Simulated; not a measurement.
# How GaAs relaxes around defects on Ga sites

Host: GaAs (zinc blende type, F-43m), a cell from the COD. Each run holds one defect in a supercell and relaxes the ions at the host's lattice; DFT with the program (plane waves and PAW, scalar-relativistic, PBE). Charged cells have a uniform background.

**Question.** Which defects push their neighbours away, and which pull them in?

**Answer.** 

| defect | cell charge | atoms in the cell | neighbours in the host (Å) | after relaxing (Å) | change (%) | gap on the mesh (eV) |
| --- | --- | --- | --- | --- | --- | --- |
| Mg for Ga | -1 | 54 | 4 As at 2.45 | 2.50 | +2.1 | 0.5 |
| Si for Ga | +1 | 54 | 4 As at 2.45 | 2.40 | -2.1 | 0.4 |
| Zn for Ga | -1 | 54 | 4 As at 2.45 | 2.42 | -1.3 | 0.5 |
| Zr for Ga | +1 | 54 | 4 As at 2.45 | 2.57 | +5.2 | 0.7 |
| Cd for Ga | -1 | 54 | 4 As at 2.45 | 2.54 | +3.8 | 0.4 |

The neighbours move outwards for Mg for Ga (-1), Zr for Ga (+1) and Cd for Ga (-1). They move inwards for Si for Ga (+1) and Zn for Ga (-1). The widest shell is that of Zr for Ga (+1) (+5.2 %), the tightest that of Si for Ga (+1) (-2.1 %). Over the substituted atoms the rank correlation of the mean distance with the covalent radius of the new atom is 1.00; the charge of the cells differs too.

The perfect cells hold 54 atoms, so the defects feel their images. The atoms started on their sites, so minima off the site may be missed. Runs in which the defect rebuilt its surroundings (a neighbour moved by more than 0.75 Å, or the shell split) are left out, so the table shows the tamer cases.

Run times: 5 timed runs behind this (inputs of 54 atoms) took 2 to 6.2 min of wall time each (median 3 min), on 4 threads of various Arm Neoverse and Intel Xeon processors. Launch command: `dft run input.yaml --threads 4 --pin off --max-ram 8192MiB --backend cpu --events-out ev --progress --plain --runs-dir out`. The machines were shared with other jobs. The program was a development build.
